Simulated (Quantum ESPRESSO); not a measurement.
# BN (P6_3/mmc): a volume series of phonon spectra, part 5 of 9

Aim: how the vibrations of BN shift with volume, and the expansion that follows.

Measurements to reproduce:
- volume expansion coefficient 39.6 1e-6/K near room temperature (given in “Anisotropic thermo-mechanical response of layered hexagonal boron nitride and black phosphorus: application as a simultaneous pressure and temperature sensor”, 2023, arxiv:2307.07533)

Quantum ESPRESSO 7.5; DFT LDA, scalar-relativistic, plane waves, GBRV ultrasoft pseudopotentials.

So far. Step 4 (Ground state at this cell): On a basis chosen for the relaxed cell the pressure is 0.035 GPa, small enough for phonons. Step 5 (Born charges and dielectric tensor): The Born charges sum to zero within 0.0056 e; the rest is removed before use. Acoustic frequencies in this log differ from zero by the error of the sum rule, which ph.x does not impose.

The database entry behind the starting cell differs from later determinations by our own check (about 0.3 % short, minor phase), so it need not match the best structure at ambient conditions.

**6. A displaced supercell, k-mesh 3×3×2**

One atom (for the harmonic constants) or a pair of atoms (for the cubic ones) is moved by a few hundredths of an ångström; the forces on all atoms give a column of force constants. The threshold is tight because the forces are small.

System of this step: BN. The cell holds 72 atoms: 36 B and 36 N. Its edges and angles: a = 7.476 Å, b = 7.476 Å, c = 12.928 Å, α = 90.0°, β = 90.0°, γ = 120.0°. It derives from BN, repeated 3×3×2.

Contents of disp-00002.in:

```
&control
   calculation = 'scf'
   prefix = 'x'
   outdir = './tmp'
   pseudo_dir = './pseudo'
   tprnfor = .true.
   disk_io = 'none'
/
&system
   ibrav = 0
   nat = 72
   ntyp = 2
   ecutwfc = 45.0
   ecutrho = 270.0
   occupations = 'fixed'
   nbnd = 146
/
&electrons
   conv_thr = 1.0d-11
   mixing_beta = 0.7
   electron_maxstep = 100
/
ATOMIC_SPECIES
 B      10.8100  B.upf
 N      14.0070  N.upf
CELL_PARAMETERS angstrom
     7.475805854    0.000000000    0.000000000
    -3.737902926    6.474237784    0.000000000
     0.000000000    0.000000000   12.927781748
ATOMIC_POSITIONS crystal
 B      0.111111111   0.222222222   0.125000000
 B      0.444444444   0.222222222   0.125000000
 B      0.777777778   0.222222222   0.125000000
 B      0.111111111   0.555555556   0.125000000
 B      0.444444444   0.555555556   0.125000000
 B      0.777777778   0.555555556   0.125000000
 B      0.111111111   0.888888889   0.125000000
 B      0.444444444   0.888888889   0.125000000
 B      0.777777778   0.888888889   0.125000000
 B      0.111111111   0.222222222   0.625000000
 B      0.444444444   0.222222222   0.625000000
 B      0.777777778   0.222222222   0.625000000
 B      0.111111111   0.555555556   0.625000000
 B      0.444444444   0.555555556   0.625000000
 B      0.777777778   0.555555556   0.625000000
 B      0.111111111   0.888888889   0.625000000
 B      0.444444444   0.888888889   0.625000000
 B      0.777777778   0.888888889   0.625000000
 B      0.222222222   0.111111111   0.375000000
 B      0.555555556   0.111111111   0.375000000
 B      0.888888889   0.111111111   0.375000000
 B      0.222222222   0.444444444   0.375000000
 B      0.555555556   0.444444444   0.375000000
 B      0.888888889   0.444444444   0.375000000
 B      0.222222222   0.777777778   0.375000000
 B      0.555555556   0.777777778   0.375000000
 B      0.888888889   0.777777778   0.375000000
 B      0.222222222   0.111111111   0.875000000
 B      0.555555556   0.111111111   0.875000000
 B      0.888888889   0.111111111   0.875000000
 B      0.222222222   0.444444444   0.875000000
 B      0.555555556   0.444444444   0.875000000
 B      0.888888889   0.444444444   0.875000000
 B      0.222222222   0.777777778   0.875000000
 B      0.555555556   0.777777778   0.875000000
 B      0.888888889   0.777777778   0.875000000
 N      0.112450364   0.222222222   0.376339253
 N      0.444444444   0.222222222   0.375000000
 N      0.777777778   0.222222222   0.375000000
 N      0.111111111   0.555555556   0.375000000
 N      0.444444444   0.555555556   0.375000000
 N      0.777777778   0.555555556   0.375000000
 N      0.111111111   0.888888889   0.375000000
 N      0.444444444   0.888888889   0.375000000
 N      0.777777778   0.888888889   0.375000000
 N      0.111111111   0.222222222   0.875000000
 N      0.444444444   0.222222222   0.875000000
 N      0.777777778   0.222222222   0.875000000
 N      0.111111111   0.555555556   0.875000000
 N      0.444444444   0.555555556   0.875000000
 N      0.777777778   0.555555556   0.875000000
 N      0.111111111   0.888888889   0.875000000
 N      0.444444444   0.888888889   0.875000000
 N      0.777777778   0.888888889   0.875000000
 N      0.222222222   0.111111111   0.125000000
 N      0.555555556   0.111111111   0.125000000
 N      0.888888889   0.111111111   0.125000000
 N      0.222222222   0.444444444   0.125000000
 N      0.555555556   0.444444444   0.125000000
 N      0.888888889   0.444444444   0.125000000
 N      0.222222222   0.777777778   0.125000000
 N      0.555555556   0.777777778   0.125000000
 N      0.888888889   0.777777778   0.125000000
 N      0.222222222   0.111111111   0.625000000
 N      0.555555556   0.111111111   0.625000000
 N      0.888888889   0.111111111   0.625000000
 N      0.222222222   0.444444444   0.625000000
 N      0.555555556   0.444444444   0.625000000
 N      0.888888889   0.444444444   0.625000000
 N      0.222222222   0.777777778   0.625000000
 N      0.555555556   0.777777778   0.625000000
 N      0.888888889   0.777777778   0.625000000
K_POINTS automatic
 3 3 2 0 0 0
```

Command:

```bash
OMP_NUM_THREADS=1 mpirun -n 4 pw.x -nk 4 -in disp-00002.in > disp-00002.out
```

Log:

```text
[banner, memory and clock lines left out]
Program PWSCF v.7.5

     G-vector sticks info

     bravais-lattice index     =            0
     lattice parameter (alat)  =      14.1272  a.u.
     unit-cell volume          =    4222.4768 (a.u.)^3
     number of atoms/cell      =           72
     number of atomic types    =            2
     number of electrons       =       288.00
     number of Kohn-Sham states=          146
     kinetic-energy cutoff     =      45.0000  Ry
     charge density cutoff     =     270.0000  Ry
     scf convergence threshold =      1.0E-11
     mixing beta               =       0.7000
     number of iterations used =            8  plain     mixing
     Exchange-correlation= SLA  PZ   NOGX NOGC
                           (   1   1   0   0   0   0   0)

     celldm(1)=  14.127226  celldm(2)=   0.000000  celldm(3)=   0.000000
     celldm(4)=   0.000000  celldm(5)=   0.000000  celldm(6)=   0.000000

     crystal axes: (cart. coord. in units of alat)
               a(1) = (   1.000000   0.000000   0.000000 )
               a(2) = (  -0.500000   0.866025   0.000000 )
               a(3) = (   0.000000   0.000000   1.729283 )

     reciprocal axes: (cart. coord. in units 2 pi/alat)
               b(1) = (  1.000000  0.577350 -0.000000 )
               b(2) = (  0.000000  1.154701  0.000000 )
               b(3) = (  0.000000 -0.000000  0.578274 )

     PseudoPot. # 1 for B  read from file:
     ./pseudo/B.upf
     Pseudo is Ultrasoft + core correction, Zval =  3.0
     Using radial grid of  781 points,  4 beta functions with:
                l(1) =   0
                l(2) =   0
                l(3) =   1
                l(4) =   1
     Q(r) pseudized with  8 coefficients,  rinner =    1.100   1.100   1.100

     PseudoPot. # 2 for N  read from file:
     ./pseudo/N.upf
     Pseudo is Ultrasoft + core correction, Zval =  5.0
     Using radial grid of  729 points,  4 beta functions with:
                l(1) =   0
                l(2) =   0
                l(3) =   1
                l(4) =   1
     Q(r) pseudized with  8 coefficients,  rinner =    0.900   0.900   0.900

     atomic species   valence    mass     pseudopotential
     B                 3.00    10.81000     B ( 1.00)
     N                 5.00    14.00700     N ( 1.00)

     No symmetry found

   Cartesian axes

     site n.     atom                  positions (alat units)
         1        B      tau(   1) = (   0.0000000   0.1924501   0.2161603  )
         2        B      tau(   2) = (   0.3333333   0.1924501   0.2161603  )
         3        B      tau(   3) = (   0.6666667   0.1924501   0.2161603  )
         4        B      tau(   4) = (  -0.1666667   0.4811252   0.2161603  )
         5        B      tau(   5) = (   0.1666667   0.4811252   0.2161603  )
         6        B      tau(   6) = (   0.5000000   0.4811252   0.2161603  )
         7        B      tau(   7) = (  -0.3333333   0.7698004   0.2161603  )
         8        B      tau(   8) = (  -0.0000000   0.7698004   0.2161603  )
         9        B      tau(   9) = (   0.3333333   0.7698004   0.2161603  )
        10        B      tau(  10) = (   0.0000000   0.1924501   1.0808017  )
        11        B      tau(  11) = (   0.3333333   0.1924501   1.0808017  )
        12        B      tau(  12) = (   0.6666667   0.1924501   1.0808017  )
        13        B      tau(  13) = (  -0.1666667   0.4811252   1.0808017  )
        14        B      tau(  14) = (   0.1666667   0.4811252   1.0808017  )
        15        B      tau(  15) = (   0.5000000   0.4811252   1.0808017  )
        16        B      tau(  16) = (  -0.3333333   0.7698004   1.0808017  )
[...]
29        B      tau(  29) = (   0.5000000   0.0962250   1.5131224  )
        30        B      tau(  30) = (   0.8333333   0.0962250   1.5131224  )
        31        B      tau(  31) = (   0.0000000   0.3849002   1.5131224  )
        32        B      tau(  32) = (   0.3333333   0.3849002   1.5131224  )
        33        B      tau(  33) = (   0.6666667   0.3849002   1.5131224  )
        34        B      tau(  34) = (  -0.1666667   0.6735753   1.5131224  )
        35        B      tau(  35) = (   0.1666667   0.6735753   1.5131224  )
        36        B      tau(  36) = (   0.5000000   0.6735753   1.5131224  )
        37        N      tau(  37) = (   0.0013393   0.1924501   0.6507970  )
        38        N      tau(  38) = (   0.3333333   0.1924501   0.6484810  )
        39        N      tau(  39) = (   0.6666667   0.1924501   0.6484810  )
        40        N      tau(  40) = (  -0.1666667   0.4811252   0.6484810  )
        41        N      tau(  41) = (   0.1666667   0.4811252   0.6484810  )
        42        N      tau(  42) = (   0.5000000   0.4811252   0.6484810  )
        43        N      tau(  43) = (  -0.3333333   0.7698004   0.6484810  )
        44        N      tau(  44) = (  -0.0000000   0.7698004   0.6484810  )
        45        N      tau(  45) = (   0.3333333   0.7698004   0.6484810  )
        46        N      tau(  46) = (   0.0000000   0.1924501   1.5131224  )
        47        N      tau(  47) = (   0.3333333   0.1924501   1.5131224  )
        48        N      tau(  48) = (   0.6666667   0.1924501   1.5131224  )
        49        N      tau(  49) = (  -0.1666667   0.4811252   1.5131224  )
        50        N      tau(  50) = (   0.1666667   0.4811252   1.5131224  )
        51        N      tau(  51) = (   0.5000000   0.4811252   1.5131224  )
        52        N      tau(  52) = (  -0.3333333   0.7698004   1.5131224  )
[...]
65        N      tau(  65) = (   0.5000000   0.0962250   1.0808017  )
        66        N      tau(  66) = (   0.8333333   0.0962250   1.0808017  )
        67        N      tau(  67) = (   0.0000000   0.3849002   1.0808017  )
        68        N      tau(  68) = (   0.3333333   0.3849002   1.0808017  )
        69        N      tau(  69) = (   0.6666667   0.3849002   1.0808017  )
        70        N      tau(  70) = (  -0.1666667   0.6735753   1.0808017  )
        71        N      tau(  71) = (   0.1666667   0.6735753   1.0808017  )
        72        N      tau(  72) = (   0.5000000   0.6735753   1.0808017  )

     number of k points=    10
                       cart. coord. in units 2pi/alat
        k(    1) = (   0.0000000   0.0000000   0.0000000), wk =   0.1111111
        k(    2) = (   0.0000000   0.0000000  -0.2891372), wk =   0.1111111
        k(    3) = (   0.0000000   0.3849002   0.0000000), wk =   0.2222222
        k(    4) = (   0.0000000   0.3849002  -0.2891372), wk =   0.2222222
        k(    5) = (   0.3333333   0.5773503   0.0000000), wk =   0.2222222
[...]
total energy              =    -962.42797345 Ry
     estimated scf accuracy    <       0.00005608 Ry

     iteration # 13     ecut=    45.00 Ry     beta= 0.70
     Davidson diagonalization with overlap
     ethr =  1.95E-08,  avg # of iterations =  1.0

     total energy              =    -962.42795754 Ry
     estimated scf accuracy    <       0.00003556 Ry

     iteration # 14     ecut=    45.00 Ry     beta= 0.70
     Davidson diagonalization with overlap
     ethr =  1.23E-08,  avg # of iterations =  3.8

     total energy              =    -962.42796472 Ry
     estimated scf accuracy    <       0.00000024 Ry

     iteration # 15     ecut=    45.00 Ry     beta= 0.70
     Davidson diagonalization with overlap
     ethr =  8.34E-11,  avg # of iterations =  5.5

     total energy              =    -962.42796511 Ry
     estimated scf accuracy    <       0.00000023 Ry

     iteration # 16     ecut=    45.00 Ry     beta= 0.70
     Davidson diagonalization with overlap
     ethr =  8.10E-11,  avg # of iterations =  2.0

     total energy              =    -962.42796511 Ry
     estimated scf accuracy    <       0.00000003 Ry

     iteration # 17     ecut=    45.00 Ry     beta= 0.70
     Davidson diagonalization with overlap
     ethr =  9.64E-12,  avg # of iterations =  5.0

     total energy              =    -962.42796513 Ry
     estimated scf accuracy    <       0.00000003 Ry

     iteration # 18     ecut=    45.00 Ry     beta= 0.70
     Davidson diagonalization with overlap
     ethr =  9.64E-12,  avg # of iterations =  1.0

     total energy              =    -962.42796513 Ry
     estimated scf accuracy    <       0.00000001 Ry

     iteration # 19     ecut=    45.00 Ry     beta= 0.70
     Davidson diagonalization with overlap
     ethr =  4.79E-12,  avg # of iterations =  3.0

     total energy              =    -962.42796513 Ry
     estimated scf accuracy    <          5.7E-10 Ry

     iteration # 20     ecut=    45.00 Ry     beta= 0.70
     Davidson diagonalization with overlap
     ethr =  1.99E-13,  avg # of iterations =  3.3

     total energy              =    -962.42796513 Ry
     estimated scf accuracy    <          1.4E-10 Ry

     iteration # 21     ecut=    45.00 Ry     beta= 0.70
     Davidson diagonalization with overlap
     ethr =  1.00E-13,  avg # of iterations =  1.3

     total energy              =    -962.42796513 Ry
     estimated scf accuracy    <          4.8E-11 Ry

     iteration # 22     ecut=    45.00 Ry     beta= 0.70
     Davidson diagonalization with overlap
     ethr =  1.00E-13,  avg # of iterations =  2.0

     End of self-consistent calculation

          k = 0.0000 0.0000 0.0000 ( 21461 PWs)   bands (ev):

   -12.8748 -12.6914 -12.6910 -12.4917 -10.8501 -10.8480 -10.8468 -10.8468
   -10.8457 -10.8438 -10.7188 -10.7144 -10.7128 -10.7126 -10.7125 -10.7124
   -10.7123 -10.7122 -10.7121 -10.7119 -10.7103 -10.7058 -10.5730 -10.5713
   -10.5702 -10.5702 -10.5690 -10.5668  -8.9166  -8.9165  -8.9123  -8.9122
    -8.9117  -8.9116  -8.9075  -8.9074  -3.3042  -3.3032  -3.2041  -3.2031
    -3.2031  -3.2020  -3.0995  -3.0985  -2.2469  -2.2428  -2.2428  -2.2386
    -2.2327  -2.2283  -2.2283  -2.2250  -2.0627  -2.0589  -2.0576  -2.0575
    -2.0564  -2.0541  -2.0215  -2.0161  -2.0138  -2.0135  -2.0134  -2.0133
    -2.0133  -2.0131  -2.0131  -2.0128  -2.0106  -2.0042  -1.9526  -1.9502
    -1.9490  -1.9489  -1.9475  -1.9435  -1.6982  -0.6034  -0.6025   0.8023
     1.1753   1.1770   1.1790   1.1794   1.1801   1.1814   1.2038   1.2087
     1.2098   1.2099   1.2108   1.2141   1.2395   1.2474   1.2492   1.2492
     1.2494   1.2494   1.2494   1.2494   1.2496   1.2496   1.2514   1.2607
     1.2857   1.2885   1.2894   1.2894   1.2905   1.2981   2.1156   2.1212
     2.1221   2.1229   2.1230   2.1232   2.1233   2.1235   2.1236   2.1244
     2.1253   2.1309   3.2267   3.2287   3.2299   3.2299   3.2310   3.2331
[...]
9.3583   9.3585

          k = 0.0000 0.0000-0.2891 ( 21532 PWs)   bands (ev):

[...]
9.5025   9.5043

          k = 0.0000 0.3849 0.0000 ( 21522 PWs)   bands (ev):

[...]
9.2699   9.5780

          k = 0.0000 0.3849-0.2891 ( 21528 PWs)   bands (ev):

[...]
9.3605   9.3642

          k = 0.3333 0.5774 0.0000 ( 21543 PWs)   bands (ev):

[...]
9.0353   9.0362

          k = 0.3333 0.5774-0.2891 ( 21552 PWs)   bands (ev):

[...]
9.0974   9.0980

          k =-0.3333 0.1925 0.0000 ( 21522 PWs)   bands (ev):

[...]
9.2693   9.5773

          k = 0.3333 0.1925 0.0000 ( 21522 PWs)   bands (ev):

[...]
9.2705   9.5777

          k =-0.3333 0.1925-0.2891 ( 21528 PWs)   bands (ev):

[...]
9.3593   9.3634

          k = 0.3333 0.1925-0.2891 ( 21528 PWs)   bands (ev):

[...]
0.3250   0.3276   0.3302   0.3335   0.3989   0.4039   0.4176   0.4224
     0.6418   0.6470   0.7190   0.7243   0.7779   0.7836   0.8499   0.8515
     0.8535   0.8551   1.0467   1.0484   1.0506   1.0555   1.1024   1.1049
     1.1070   1.1125   1.5598   1.5646   2.0992   2.1051   2.1492   2.1554
     2.3864   2.3884   2.3914   2.3939   2.5188   2.5202   2.5229   2.5244
     2.5677   2.5742   2.6051   2.6118   3.0570   3.0636   3.0745   3.0788
     3.0980   3.1046   3.7487   3.7503   3.7539   3.7555   3.8285   3.8298
     3.8327   3.8339   4.1026   4.1079   4.6266   4.6274   4.6316   4.6324
     9.3612   9.3653

     highest occupied, lowest unoccupied level (ev):     4.8260    9.0353

!    total energy              =    -962.42796513 Ry
     estimated scf accuracy    <          5.3E-12 Ry

     The total energy is the sum of the following terms:
     one-electron contribution =    -258.44989181 Ry
     hartree contribution      =     280.71477340 Ry
     xc contribution           =    -303.23468558 Ry
     ewald contribution        =    -681.45816114 Ry

     convergence has been achieved in  22 iterations

     Forces acting on atoms (cartesian axes, Ry/au):

     atom    1 type  1   force =     0.00007784   -0.00000049   -0.00023112
     atom    2 type  1   force =     0.00006981    0.00005144    0.00002935
     atom    3 type  1   force =    -0.00014466    0.00005297   -0.00005417
     atom    4 type  1   force =    -0.00007862    0.00008450   -0.00003047
     atom    5 type  1   force =     0.00011988    0.00004901    0.00000470
     atom    6 type  1   force =    -0.00003786    0.00000012    0.00000127
     atom    7 type  1   force =     0.00001572   -0.00007715    0.00001169
     atom    8 type  1   force =    -0.00001675    0.00000024   -0.00000503
     atom    9 type  1   force =    -0.00000048   -0.00016071   -0.00003665
     atom   10 type  1   force =     0.00007976   -0.00000054   -0.00023789
     atom   11 type  1   force =    -0.00014722   -0.00005501   -0.00005417
     atom   12 type  1   force =     0.00007051   -0.00005264    0.00002971
     atom   13 type  1   force =     0.00012135   -0.00004933    0.00000602
     atom   14 type  1   force =    -0.00007982   -0.00008540   -0.00002953
     atom   15 type  1   force =    -0.00003782    0.00000012    0.00000220
     atom   16 type  1   force =    -0.00000029    0.00016401   -0.00003633
[...]
atom   65 type  2   force =     0.00003690   -0.00001043   -0.00000350
     atom   66 type  2   force =    -0.00009213   -0.00003490    0.00010458
     atom   67 type  2   force =    -0.00003160    0.00009645    0.00015260
     atom   68 type  2   force =     0.00004800    0.00004194    0.00002438
     atom   69 type  2   force =    -0.00002981    0.00000344   -0.00002019
     atom   70 type  2   force =     0.00002508   -0.00000707    0.00000141
     atom   71 type  2   force =     0.00000717    0.00001692   -0.00000891
     atom   72 type  2   force =    -0.00002424   -0.00004523    0.00000221

     Total force =     0.026394     Total SCF correction =     0.000001
     Message from routine punch:
     Nothing written, as per user request (disk_io='none')
```

Elapsed: 17 min, on 4 MPI ranks of Arm Neoverse V1, shared host.

Numbers from this step:

```yaml
gap_on_the_k_mesh: 4.209 eV
```

Force (size) by element, in eV/Å:

```
element  atoms   mean  spread (r.m.s.)  least  largest
      B     36  0.020            0.052  0.000    0.222
      N     36  0.025            0.095  0.001    0.581
```

The atoms with the largest values:

```
atom        x, y, z (Å)           force (eV/Å)
 N37   0.01, 1.44, 4.87  -0.561, 0.008, -0.152
 B19   1.25, 0.72, 4.85   0.194, -0.069, 0.083
 B21   6.23, 0.72, 4.85    0.187, 0.063, 0.088
 B22   0.00, 2.88, 4.85   0.076, -0.003, 0.085
 N38   2.49, 1.44, 4.85  0.055, -0.003, -0.018
 N39   4.98, 1.44, 4.85   0.054, 0.003, -0.017
 N41   1.25, 3.60, 4.85   0.002, 0.033, -0.018
 N40  -1.25, 3.60, 4.85  0.002, -0.033, -0.017
```

**7. Forces on a displaced cell, k-mesh 3×3×2**

One atom (for the harmonic constants) or a pair of atoms (for the cubic ones) is moved by a few hundredths of an ångström; the forces on all atoms give a column of force constants. The threshold is tight because the forces are small.

disp-00001.in, as its differences from disp-00002.in of step 6:

```diff
@@ -30,3 +30,3 @@
 ATOMIC_POSITIONS crystal
- B      0.111111111   0.222222222   0.125000000
+ B      0.112450364   0.222222222   0.126339253
  B      0.444444444   0.222222222   0.125000000
@@ -66,3 +66,3 @@
  B      0.888888889   0.777777778   0.875000000
- N      0.112450364   0.222222222   0.376339253
+ N      0.111111111   0.222222222   0.375000000
  N      0.444444444   0.222222222   0.375000000
```

Command:

```bash
OMP_NUM_THREADS=1 mpirun -n 4 pw.x -nk 4 -in disp-00001.in > disp-00001.out
```

Log:

```text
[banner, memory and clock lines left out]
Program PWSCF v.7.5

     G-vector sticks info

     bravais-lattice index     =            0
     lattice parameter (alat)  =      14.1272  a.u.
     unit-cell volume          =    4222.4768 (a.u.)^3
     number of atoms/cell      =           72
     number of atomic types    =            2
     number of electrons       =       288.00
     number of Kohn-Sham states=          146
     kinetic-energy cutoff     =      45.0000  Ry
[...]
atom    1 type  1   force =    -0.02032901    0.00029677   -0.00915164
     atom    2 type  1   force =     0.00197956    0.00028296   -0.00009527
     atom    3 type  1   force =     0.00196206   -0.00029184   -0.00006886
[...]
atom   71 type  2   force =    -0.00000169   -0.00000177   -0.00003955
     atom   72 type  2   force =     0.00000351    0.00000015   -0.00004106

     Total force =     0.026105     Total SCF correction =     0.000001
     Message from routine punch:
     Nothing written, as per user request (disk_io='none')
[key lines of the parts left out:]
!    total energy              =    -962.42792523 Ry
convergence has been achieved in  23 iterations
```

The job ended after 17 min (4 MPI ranks).

(Continued in part 6 of 9.)

[Logs are printed without paths, hosts, clocks, repeated set-up lines and the standing remarks that a program may print on its own settings, such as how far it seeks lower states.]

[Hosts, paths, dates, database ids (printed as entryN), source tags and the programs' standing remarks are cut or masked in the printed files.]

[A step with changed settings may run another functional than the one named; its input shows which.]

[Of the runs on displaced cells, only some may be shown.]
